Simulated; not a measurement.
BiO under changes of volume

One of the cells (21.630 Å³/atom); the others are scaled copies at fixed shape and fractional positions:

```
Bi O
1.0
     1.99990    1.15464    3.12233
    -1.99990    1.15464    3.12233
     0.00000   -2.30928    3.12233
Bi O
1 1
Direct
  0.00727 0.00727 0.00727
  0.26773 0.26773 0.26773
```

The cell comes from a database or a generator and needn't be the stable form of this composition.

```yaml
Program: an electronic-structure code
Functional: PBE0
Potentials_or_basis: built-in PAW
Cutoff: "420 eV (not typed: the program's choice for these potentials)"
k_mesh: 6 × 6 × 6
Occupations: fermi-dirac, width 0.05 eV
Spin: no spin polarisation
```

```csv
volume (Å³/atom),energy over the lowest point (meV/atom),pressure (GPa),largest force (eV/Å)
20.332,4.91,2.9,0.046
20.765,0.00,0.8,0.053
21.197,?,?,?
21.630,5.68,-2.8,0.066
22.063,15.13,-4.2,0.072
22.495,28.42,-5.6,0.077
22.928,45.05,-6.7,0.087
```

Q: What does the run at 21.197 Å³/atom give?

A: Energy over the lowest point 0.43 meV/atom; pressure -1.1 GPa; largest force 0.060 eV/Å.

Worked out: A Birch-Murnaghan fit of order 3 (a polynomial in V^(-2/3)) to the other rows has its minimum at 20.94 Å³/atom with B0 = V·E''(V) = 91 GPa and B' = 4.6 at fixed shape and positions, which overstates the stiffness. It gives 0.45 meV/atom at 21.197 Å³/atom, against the run's 0.43, and -dE/dV = -1.1 GPa, against -1.1.

Energies are extrapolated to zero smearing.

Caveats: an odd number of electrons without spin polarisation forces a metal; a magnetic or distorted state may lie lower; the PAW data sets come from PBE, with cores solved anew for the run's functional, which leaves a small shift of forces and pressure; the thresholds are loose for stress.

Cost: 7 timed runs behind this (PBE0 single point; inputs of 2 atoms) needed 31 to 46 s of wall time each (median 37 s), on one NVIDIA H100 GPU, with 2 threads of AMD EPYC 7R13 (Zen 3). The hosts were shared, and the program was a development build.
